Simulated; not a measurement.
Runs of the program on MnAu. It takes space group Pm-3m (No. 221, cubic). The conventional cell has a = 3.208 Å, b = 3.208 Å, c = 3.208 Å, α = 90.00°, β = 90.00°, γ = 90.00°. Au (site symmetry m-3m) is surrounded by 8 Mn at 2.78 Å. Mn (site symmetry m-3m) has 8 Au at 2.78 Å as nearest neighbours. The cell comes from a database or a generator and needn't be the stable form of this composition.

| task | level | spin | cell | k mesh | cutoff (eV) | points for each segment of the path | mesh quality | gap on the mesh (eV) | pressure (GPa) | moment (μB) | relaxed volume (Å³/atom) |
| --- | --- | --- | --- | --- | --- | --- | --- | --- | --- | --- | --- |
| single point | B3LYP | collinear, ferromagnetic start | as given | 5 × 5 × 5 | 420 | - | coarse | none | 10.5 | (a) | - |
| phonons | PBE | collinear, ferromagnetic start | as given | 6 × 6 × 6 | 420 | - | not flagged | none | - | 4.08 | - |
| relaxation of cell and atoms | RPBE+D3(BJ) | collinear, ferromagnetic start | relaxed | 8 × 8 × 8 | 420 | - | not flagged | none | 0.0 | 3.82 | 14.04 |
| band structure | r2SCAN | non-collinear, ferromagnetic start, SOC | as given | 6 × 6 × 6 | 500 | 14 | not flagged | none | 0.4 | 4.40 | - |
| relaxation of cell and atoms | BLYP+D3(BJ) | collinear, ferromagnetic start | relaxed | 8 × 8 × 8 | 420 | - | not flagged | none | 0.0 | (b) | (c) |

Alike in all rows: potentials or basis built-in PAW; smearing fermi-dirac 0.05 eV.

Problem. Fill in the values left out.

Solution. (a) 4.35; (b) 3.89; (c) 16.04.

Caveats: some runs use coarse meshes; the PAW data sets come from PBE, with cores solved anew for the run's functional, which leaves a small shift of forces and pressure (some runs); the magnetic or orbital state may not be the lowest (some runs); the plane-wave basis is chosen anew once the cell has moved, so the energies of steps on either side of that aren't comparable (some runs); pairwise dispersion overbinds metals, which lowers pressure and volume (some runs); the thresholds are loose for stress (some runs).

A k mesh can miss the band edges, and rows without SOC leave out spin-orbit coupling on Au.

A gap of «none» marks a metal or a gap under the smearing width.

Wall times: BLYP+D3(BJ) cell relaxation (2 atoms), 38 s; PBE phonon run, 39 s; RPBE+D3(BJ) cell relaxation (2 atoms), 46 s; B3LYP single point (2 atoms), 56 s; r2SCAN band structure with spin-orbit coupling (2 atoms), 1.7 min. They ran on 2 threads of various AMD EPYC and Intel Xeon processors. Launch command: `dft run input.yaml --threads 2 --pin off --max-ram 5632MiB --backend cpu --events-out ev --progress --plain --runs-dir out`. The times give a sense of scale, and aren't a controlled comparison. The hosts were shared, and the program was a development build.
